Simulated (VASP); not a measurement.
VASP inputs for AlAs (strained measured structure)

INCAR

```
LREAL = .FALSE.
ISIF = 2
NSW = 0
LCHARG = .FALSE.
IBRION = -1
EDIFF = 1E-7
SIGMA = 0.01
NELM = 120
ALGO = Normal
PREC = Accurate
LWAVE = .FALSE.
LASPH = .TRUE.
ENCUT = 520
NBANDS = 11
ISMEAR = 0
METAGGA = R2SCAN
```

KPOINTS

```
KPOINTS created by Atomic Simulation Environment
0
Gamma
8 8 8
0 0 0
```

KPOINTS_OPT

```
special points
7
Reciprocal
0.0000000000 0.0000000000 0.0000000000 1
-0.5000000000 -0.5000000000 0.0000000000 1
-0.3750000000 -0.3750000000 0.2500000000 1
-0.3750000000 0.0000000000 0.3750000000 1
0.0000000000 0.0000000000 0.5000000000 1
-0.5000000000 -0.2500000000 0.2500000000 1
0.0000000000 0.5000000000 0.5000000000 1
```

POSCAR

```
Al As
 1.0000000000000000
     0.0000000000000000    2.9811553269000002    2.8389251756000000
     2.8389251756000000    0.0000000000000000    2.8389251756000000
     2.8389251756000000    2.9811553269000002    0.0000000000000000
 Al  As
   1   1
Cartesian
  0.0000000000000000  0.0000000000000000  0.0000000000000000
  1.4194625878000000  1.4905776634500001  1.4194625878000000
```

VASP ran with the recommended PBE PAW datasets (8 valence electrons in the cell).

Q: Predict the results.

A: gap between bands v and c 1.71 eV; least direct gap 2.10 eV; pressure -3.5 GPa.

Band v is the last that the valence electrons fill when counted band by band, and c is the next. Levels in eV from the top of v:

| point | v−1 | v | c | c+1 |
| --- | --- | --- | --- | --- |
| Γ | 0.00 | 0.00 | 2.10 | 4.49 |
| X | -2.30 | -2.30 | 1.71 | 2.42 |
| K | -3.34 | -1.61 | 2.80 | 5.60 |
| L | -1.10 | -0.70 | 2.27 | 4.84 |
| W | -3.12 | -2.77 | 4.73 | 5.85 |

The r2SCAN single point behind this (2 atoms in its input) took 98 s of wall time on one MPI rank of Intel Xeon Platinum 8488C. Launch command: `mpirun -np 1 vasp_std`. The host was shared with other jobs.
